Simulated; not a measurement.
Input file:

```yaml
crystal:
  lattice:
    - [-1.88048, 1.853157, 3.62656355]
    - [2.105692, -2.091057, 3.86308355]
    - [1.8617285, 2.0723055, -3.74806355]
  atoms:
    - { symbol: Sn, position: [-0.001038105, 0.001361895, -0.0054567901] }
    - { symbol: F, position: [0.2408459608, 0.2372657139, -0.0017975309] }
    - { symbol: F, position: [0.7641101085, 0.7557668986, -0.0027333333] }
    - { symbol: F, position: [0.5007714166, 0.0066405524, 0.5121358025] }
    - { symbol: F, position: [-0.0046893808, 0.4989698784, 0.4978567901] }
basis:
  ecutwfc: 420
kpoints:
  mp_grid: { grid: [8, 8, 8] }
hamiltonian:
  xc: pbe
scf:
  occupations: { method: gaussian, width: 0.02 }
output:
  forces: true
  stress: true
  eigenvalues: true
```

It can be run as
```bash
dft run input.yaml --threads 1 --pin off --backend cpu --events-out ev --progress --plain --runs-dir out  # memory cap (--max-ram) not shown
```

Level of theory: DFT PBE, scalar-relativistic, plane waves, PAW.

Abridged output (final results; tables in files aren't shown):

```
SCF 1 converged in 7 iterations: F = -9257.394504 eV  dr2 = 2.13e-8
SCF converged after 7 iterations
Free energy (F): -9257.394504 eV
Harris-Foulkes:  -9257.394504 eV  (|F-HF|=1.79e-8)
Internal energy: -9257.394504 eV  (E = F + TS)
E sigma→0 (E₀):  -9257.394504 eV
Fermi energy:    6.262242 eV
--- Per-component energies (eV) ---
  E_band       = -244.145204
  E_kinetic    = 1023.772781
  E_local      = -3263.090254  (includes V_loc(G=0)·N_el)
  E_nonlocal   = 267.479234
  E_hartree    = 1437.092912
  E_xc         = -698.436633
  E_vxc        = -502.090094  (∫ρ·V_xc dr)
  E_paw        = -4955.245563  (= ΣΔE_a)
  E_vpaw       = -644.410280  (= ΣTr[D̂ρ^β])
  E_aug_tail   = 0.008323  (compensation charges beyond the density's cutoff)
  E_ewald      = -3068.975304
  E_smearing   =  0.000000  (= −TS)
--- Forces (eV/Å), atoms counted from 1 ---
  atom   1  Sn     0.08669356     0.69788288    -1.42224888
  atom   2  F      0.00502887     0.08341152     4.31745523
  atom   3  F      0.11979343    -0.03463439    -3.00358047
  atom   4  F     -0.02862450    -0.80969322     0.05904183
  atom   5  F     -0.18289387     0.06308132     0.04924033
--- Stress (GPa, compression-positive) ---
       19.746318       0.282809      -0.910767
        0.282809      24.495839       1.075097
       -0.910767       1.075097      43.041436
  P = ⅓ Tr σ = 29.0945 GPa (290.945 kbar)
--- Band table (eV; the first three rows and the last of 260) ---
  k-point 0: bands = ["-18.6327", "-18.3558", "-18.2358", "-16.2356", "-14.6515", "-14.5648", "-14.5509", "-13.1157", "-12.4988", "-1.6118", "-1.4220", "-0.1595", "1.0190", "1.7575", "1.8449", "1.9190", "2.4758", "2.5223", "2.7612", "3.6275", "3.6293", "8.6172", "16.6395", "17.6824", "17.8786"]
  k-point 1: bands = ["-18.5361", "-18.2626", "-18.2139", "-16.2643", "-14.6595", "-14.5669", "-14.5563", "-13.3954", "-12.5893", "-2.0818", "-1.0829", "-0.0205", "1.5374", "1.5697", "1.6743", "1.9403", "2.6446", "2.6930", "2.7927", "3.3242", "3.6227", "9.1424", "16.7842", "17.2283", "17.7274"]
  k-point 2: bands = ["-18.2771", "-18.1721", "-17.9975", "-16.3307", "-14.6792", "-14.5745", "-14.5684", "-14.0658", "-12.8314", "-2.9775", "-0.0067", "0.3534", "1.1731", "1.2540", "2.1472", "2.3108", "2.5194", "2.7253", "3.1054", "3.2035", "3.6065", "10.4391", "15.8263", "16.5505", "17.8895"]
  k-point 259: bands = ["-18.6643", "-18.4234", "-17.8089", "-16.6437", "-14.6501", "-14.5557", "-14.5385", "-13.1176", "-12.4978", "-1.8067", "-1.6399", "0.4896", "1.1130", "1.5703", "1.6549", "1.7344", "2.0284", "2.8000", "2.8745", "3.6824", "3.7378", "10.1427", "15.3186", "17.3825", "18.4643"]
```

The run converged.

The cell holds layers, and where no dispersion correction was added their binding is poorly described.

Timing: the PBE single point behind this (5 atoms in its input) took 76 s (wall time) on one thread (processor not recorded). The program was a development build.
